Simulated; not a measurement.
# BaS (Fm-3m): G0W0 quasiparticle calculation

How far does GW move the levels of BaS (Fm-3m)? Aim: a G0W0 quasiparticle calculation, for BaS (Fm-3m), run from a script.

Computed with an electronic-structure code, driven from Python. Level of theory: G0W0 on DFT PBEsol, plane waves, PAW.

## (1) Starting point

It takes space group Fm-3m (No. 225, cubic). Conventional cell: a = 6.388 Å, b = 6.388 Å, c = 6.388 Å, α = 90.00°, β = 90.00°, γ = 90.00°. Ba (site symmetry m-3m) has 6 S at 3.19 Å as nearest neighbours. S (site symmetry m-3m) is surrounded by 6 Ba at 3.19 Å.

bas.xyz, read by the script:

```xyz
2
Lattice="0.0 3.19375 3.19375 3.19375 0.0 3.19375 3.19375 3.19375 0.0" Properties=species:S:1:pos:R:3 pbc="T T T"
Ba    0.00000000    0.00000000    0.00000000
S     3.19375000    3.19375000    3.19375000
```

## (2) The code

File run_gw.py:

```python
import dft as az

system = az.Crystal.from_extxyz("bas.xyz")

calculation = (
    system.calculation()
    .functional("pbesol")
    .pseudopotentials("paw")
    .kpoints(length=10)
    .occupations("fixed")
    .gw(empty_bands=100, screening_cutoff=120, quasiparticle_bands=("v2", "c2"))
)
events = []
outcome = calculation.session().plan().execute(on_event=events.append, runs_dir="gw_run")
gw = next(e["data"] for e in events if e["event"] == "gw_qp")
top = gw["frontier_bands"]["highest_filled_band"]
for qp in gw["qp"]:
    if qp["ik"] == 0:
        print("band", qp["band"], "shift", round(qp["e_qp_ev"] - qp["eps_ks_ev"], 3), "eV, Z =", round(qp["z"], 3))
for key, label in (("eps_ks_ev", "Kohn-Sham"), ("e_qp_ev", "G0W0")):
    filled = max(qp[key] for qp in gw["qp"] if qp["band"] <= top)
    empty = min(qp[key] for qp in gw["qp"] if qp["band"] > top)
    print(f"{label} gap on the mesh: {empty - filled:.3f} eV")
print("static dielectric eigenvalues (RPA, this mesh):", [round(e, 3) for e in gw["screening"][0]["eps_tensor_eigenvalues"]])
```

## (3) The input behind the calls

The engine receives this input:

```yaml
crystal:
  lattice:
    - [0.0, 3.19375, 3.19375]
    - [3.19375, 0.0, 3.19375]
    - [3.19375, 3.19375, 0.0]
  atoms:
    - { symbol: Ba, position: [0.0, 0.0, 0.0] }
    - { symbol: S, position: [0.5, 0.5, 0.5] }
kpoints:
  mp_grid:
    grid: [3, 3, 3]
hamiltonian:
  xc: pbesol
  pseudopotentials:
    kind: paw
scf:
  occupations:
    method: fixed
gw:
  n_empty_bands: 100
  ecut_chi: 120.0
  qp_bands: [v2, c2]
```

## (4) Launch

On the command line:

```console
> python run_gw.py
```

Q: Predict the main results. Wanted: free energy of the DFT start; gap on the mesh; quasiparticle gap.

The runs gave:

| quantity | value |
| --- | --- |
| free energy of the DFT start | -6751.7604 eV (-3375.8802 eV/atom) |
| gap on the mesh (DFT) | 2.37 eV |
| quasiparticle gap | 3.589 eV |

A measured gap of BaS is 3.806 eV (indirect; 2 K; a printed reference work, monograph, original work of 1988); the calculated 3.59 eV misses it by -5.7 %. That is the quasiparticle gap on this mesh. On the mesh the gap is 2.37 eV; the true edges may lie between its points. Spin-orbit coupling is missing; it shifts edges that sit on the heavy atoms' p or d states. Energy and stress may still move on a finer k-point mesh. Mesh, empty bands and screening cutoff are small, so the quasiparticle gap isn't converged, and it is read on the mesh points alone. Spin-orbit coupling is left out, which matters for heavy elements.

**Sources of the measured values.**

Barium sulfide (BaS), rock-salt phase: experimental values

The values concern crystalline BaS in the rock-salt structure (Fm-3m), the stable form at ambient pressure. All except the X-ray emission energy are compiled in reference works and serve as general benchmarks, not as fine tests.

The cubic cell edge is 6.3875 Å at 294.15 K [5]; other compiled values are 6.384 Å [3] and 6.39 Å [4]. Thermal expansion makes the room-temperature edge larger than that of a static lattice at zero kelvin, by roughly 0.01–0.02 Å, and zero-point motion adds a smaller expansion. The compiled density is 4.25 g/cm³ [14], slightly below the value of about 4.3 g/cm³ that the cell edge implies.

The standard enthalpy of formation from the elements is −460.2 kJ/mol at 298 K [7], also compiled as −460 kJ/mol [8] and −460.0 kJ/mol [9]. The standard entropy is 78.2 ± 1.3 J/(K mol) at 298 K [1], with the same central value in a second work [2]. The molar heat capacity Cp is 49.4 J/(K mol) at 298.15 K [12].

At 2 K, the indirect gap from the valence band at Γ to the conduction band at X is 3.806 eV, and the direct gaps are 3.941 eV at X and 5.229 eV at Γ [3]. These are optical energies, probably of excitonic structures, so the corresponding quasiparticle gaps should be somewhat larger. A band gap of 3.78 eV is also compiled [11]. The excitonic absorption edge, read at the point of maximum slope, lies at approximately 4 eV [10]. Exciton binding places such an edge below the corresponding quasiparticle gap, and zero-point motion is expected to lower it further relative to a static-lattice calculation.

For the infrared-active mode, one work gives TO and LO wavenumbers of 158 and 230 cm⁻¹ [6], another 150 and 246 cm⁻¹ from infrared reflection [3]. The LO–TO splitting is thus 72 or 96 cm⁻¹. The static dielectric constant from infrared reflection is 11.3 [3].

In soft X-ray emission at the S L2,3 edge, a feature at about 147.1 ± 0.1 eV is assigned to emission involving bands derived from Ba 5p, after alignment of the measured and calculated energy scales [15]. The sample was commercial 99.7% powder, pressed on carbon tape and handled without air exposure. This is an absolute emission energy, not a depth below the valence band maximum.

Three values call for caution. A doublet splitting of 0.17 eV at the absorption edge is ascribed to the Γ exciton [10], but the edge lies near the direct gap at X, far below that at Γ, so the label is doubtful. An old cohesive energy of 226 kcal/mol, relative to neutral atoms [16], exceeds the roughly 220 kcal/mol implied by the formation enthalpy and usual atomization data. The dielectric constant of 19.27 at 1 MHz [13] is an old value, well above the later 11.3, and is unsuitable as a benchmark.

Sources

[1] a printed reference work, on thermochemical data of barium and beryllium compounds
[2] a printed reference work, on standard thermodynamic properties of inorganic substances
[3] a printed reference work, on optical properties of alkaline earth chalcogenide phosphors
[4] a printed reference work, on common cubic crystal structures and lattice constants
[5] a printed reference work, on lattice parameters of rock-salt type crystals
[6] a printed reference work, on refractive indices and optical phonon modes of crystals
[7] a printed reference work, on standard thermochemical data of inorganic substances
[8] a printed reference work, on thermodynamic functions of common elements and compounds
[9] a printed reference work, on standard thermodynamic data of inorganic compounds
[10] a printed reference work, on vacuum ultraviolet spectra of alkaline-earth sulphides
[11] a printed reference work, on electroluminescence in alkaline earth sulphide phosphors
[12] a printed reference work, on standard thermochemical properties of inorganic substances
[13] a printed reference work, on properties of refractory silicides, sulfides and tellurides
[14] a printed reference work, on physical properties of inorganic compounds
[15] "Satellite-Dominated Sulfur L2,3 X-ray Emission of Alkaline Earth Metal Sulfides" (2023, doi:10.1021/acsomega.2c07228)
[16] a printed reference work, on cohesive energies of ionic crystals

A printed reference work, monograph, original work of 1988 reports, for a bulk crystal of BaS at 2 K: band gap 3.806 eV (indirect).

Of two timed runs behind this (inputs of 2 atoms), the shorter needed 6.1 s of wall time and the longer 6.7 s, on one thread of Arm Neoverse V2. The hosts were shared, and the program was a development build.
